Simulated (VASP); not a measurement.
Set up this calculation in VASP 6.6.1, as the native input.

| Property | Result |
| --- | --- |
| Task | single point |
| Functional | PBEsol |
| Potentials or basis | VASP PAW PBE potentials, release 64 (Ru_pv, N) |
| Cutoff | 520 eV |
| k mesh | 6 × 6 × 6 |
| Occupations | gaussian, width 0.1 eV |
| Spin | collinear spin, typed start |
| Starting moments | [1.0, 0.0] μB |
| Dipole correction | no |
| Further INCAR settings | ALGO = Normal; EDIFF = 1e-06; NBANDS = 20 |

The structure of RuN lies in POSCAR:

```
RuN
1.0
    0.0000000000      2.2821370000      2.2821370000
    2.2821370000      0.0000000000      2.2821370000
    2.2821370000      2.2821370000      0.0000000000
Ru N
1 1
Direct
    0.0000000000      0.0000000000      0.0000000000
    0.7500000000      0.7500000000      0.7500000000
```

The cell comes from a database or a generator and needn't be the stable form of this composition.

These files were run (other wordings do the same):

INCAR

```
SYSTEM = RuN
ALGO = Normal
EDIFF = 1E-6
ENCUT = 520
GGA = PS
ISIF = 2
ISMEAR = 0
ISPIN = 2
LASPH = .True.
LCHARG = .True.
LELF = .True.
LMAXMIX = 4
LORBIT = 11
LREAL = .False.
LVHAR = .True.
LWAVE = .False.
MAGMOM = 1 0
NBANDS = 20
NELM = 150
PREC = Accurate
SIGMA = 0.1
```

KPOINTS

```
k-points
0
Gamma
  6 6 6
  0 0 0
```

Potentials or basis: VASP PAW PBE potentials, release 64 (Ru_pv, N).

Command:

```sh
$ cat potpaw_PBE.64/Ru_pv/POTCAR potpaw_PBE.64/N/POTCAR > POTCAR
$ mpirun -np 1 vasp_std > vasp.out
```

It gave:

| Property | Result |
| --- | --- |
| Pressure | -11.6 GPa |
| Band gap on the k mesh | none (metal or under the smearing width) |
| Net moment | 0.00 μB per cell |
| Valence electrons inside the program's atomic spheres | Ru 12.71; N 3.65 |

Caveat: the k mesh is coarse (spacing up to 0.40 Å⁻¹), so the values aren't converged; the PAW data sets were made with another functional, which shifts forces and pressure a little.

It took 7.7 s on 1 thread of AMD EPYC 9R45 96-Core Processor (Zen 5), on a shared host, peak memory 0.12 GiB.
